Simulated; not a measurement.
Runs of the program on NaF (Villiaumite). Symmetry: Fm-3m, No. 225, cubic system. The conventional cell has a = 4.640 Å, b = 4.640 Å, c = 4.640 Å, α = 90.00°, β = 90.00°, γ = 90.00°. Around Na (site symmetry m-3m) lie 6 F at 2.32 Å. F (site symmetry m-3m) is surrounded by 6 Na at 2.32 Å.

```csv
task,level,potentials or basis,k mesh,cutoff (eV),smearing,basis error allowed,gap on the mesh (eV),pressure (GPa),V0 of scaled cells (Å³/atom),B0 (GPa)
equation of state,r2SCAN,"all-electron LAPW, scalar-relativistic",10 × 10 × 10,-,fermi-dirac 0.05 eV,0.001 eV/atom,-,-,12.12,54
single point,PBE,"all-electron LAPW, scalar-relativistic",10 × 10 × 10,261,gaussian 0.1 eV,0.001 eV/atom,6.29,1.9,-,-
single point,HSE06,all-electron PAW datasets made for the crystal,8 × 8 × 8,310,fermi-dirac 0.05 eV,-,8.45,-,-,-
equation of state,PBEsol,"all-electron LAPW, scalar-relativistic",10 × 10 × 10,-,fermi-dirac 0.05 eV,0.001 eV/atom,-,-,12.40,(b)
single point,PBEsol,"all-electron LAPW, scalar-relativistic",10 × 10 × 10,262,gaussian 0.05 eV,0.001 eV/atom,6.15,-0.3,-,-
band structure,LDA,"all-electron LAPW, scalar-relativistic",10 × 10 × 10,262,fermi-dirac 0.05 eV,0.001 eV/atom,(c),(a),-,-
single point,PBE0,all-electron PAW datasets made for the crystal,8 × 8 × 8,310,fermi-dirac 0.05 eV,-,9.22,-,-,-
equation of state,PBE,"all-electron LAPW, scalar-relativistic",10 × 10 × 10,-,fermi-dirac 0.05 eV,0.0005 eV/atom,-,-,12.99,45
```

Alike in all rows: no spin polarisation; cell as given.

Task: Fill in the values left out.

Result: (a) -4.4; (b) 48; (c) 5.94.

A k mesh can miss the band edges.

Not every run made on this cell is shown here.

Cost: 8 timed runs behind this (inputs of 2 atoms) took 4.1 s to 3.9 min of wall time each (median 34 s), on one thread of Arm Neoverse V1 or Intel Xeon Platinum 8259CL (Skylake/Cascade Lake). Among them: PBEsol single point, 4.1 s; PBE single point, 4.2 s; PBEsol equation of state, 32 s; PBE equation of state, 37 s; PBE0 single point, 3.9 min; HSE06 single point, 3.9 min. This isn't a like-for-like benchmark. The hosts were shared, so the times are rough. The program was a development build.
